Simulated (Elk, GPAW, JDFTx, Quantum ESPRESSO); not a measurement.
# GaAs: programs and potentials compared

```
As Ga
1.0
     0.00000    2.82685    2.82685
     2.82685    0.00000    2.82685
     2.82685    2.82685    0.00000
As Ga
1 1
Cartesian
  4.2403 4.2403 4.2403
  0.0000 0.0000 0.0000
```

Alike in all runs: task equation of state; functional LDA; k mesh 8 × 8 × 8; occupations fermi-dirac, width 0.05 eV; no spin polarisation; no spin-orbit coupling. LDA stands for any of its common fits.

| program and potentials | plane-wave cutoff (eV) | notes | equilibrium volume (Å³/atom) | bulk modulus (GPa) |
| --- | --- | --- | --- | --- |
| Elk, all-electron APW+lo, large basis | - | - | 22.00 | 74.1 |
| GPAW, the program's PAW data sets (release 1.2.1) made for this functional | 600 | - | 22.33 | 75.7 |
| Quantum ESPRESSO, PseudoDojo 0.4.1 SR LDA standard | 1088 | - | 21.96 | 74.4 |
| JDFTx, PseudoDojo-SR-LDA-0.4.1-standard | 1088 | - | 21.96 | 74.4 |

The equilibrium volume spans 21.96 (Quantum ESPRESSO, PseudoDojo 0.4.1 SR LDA standard) to 22.33 Å³/atom (GPAW, the program's PAW data sets (release 1.2.1) made for this functional), with all-electron results at 22.00. The bulk modulus spans 74.1 (Elk, all-electron APW+lo, large basis) to 75.7 GPa (GPAW, the program's PAW data sets (release 1.2.1) made for this functional), with all-electron results at 74.1.

The functional is the same throughout but for its coding, so the spread measures potentials, basis and numerics; runs on potential files found faulty are left out.

The two plane-wave programs using PseudoDojo potentials give identical results at the printed precision and lie close to the all-electron reference, so the choice between these codes hardly matters here. GPAW stands apart, with a larger volume and also a slightly higher bulk modulus. A mere shift along a common energy-volume curve would instead make the expanded crystal softer, so the curve itself probably differs. One possible source is the treatment of the 3d shells, which lie just beneath the valence shell and respond to compression through Pauli repulsion and their screening of the nuclei; the projectors and partial waves are another.

All four equilibrium volumes are smaller than that of the listed cell, which is close to the experimental one. This is the usual overbinding of LDA, which favours the more uniform density of the compressed crystal and so shortens the polar covalent Ga–As bonds. Close agreement with the all-electron result therefore validates the potentials for this functional, not the functional for GaAs.

Wall time of the runs with 2 atoms in the input, where recorded: LDA equation of state in Quantum ESPRESSO, 5.6 min on one thread of AMD EPYC 7R43 (Zen 3). Each time covers all that its run computed. The hosts were shared with other jobs. Quantum ESPRESSO was version 7.5.
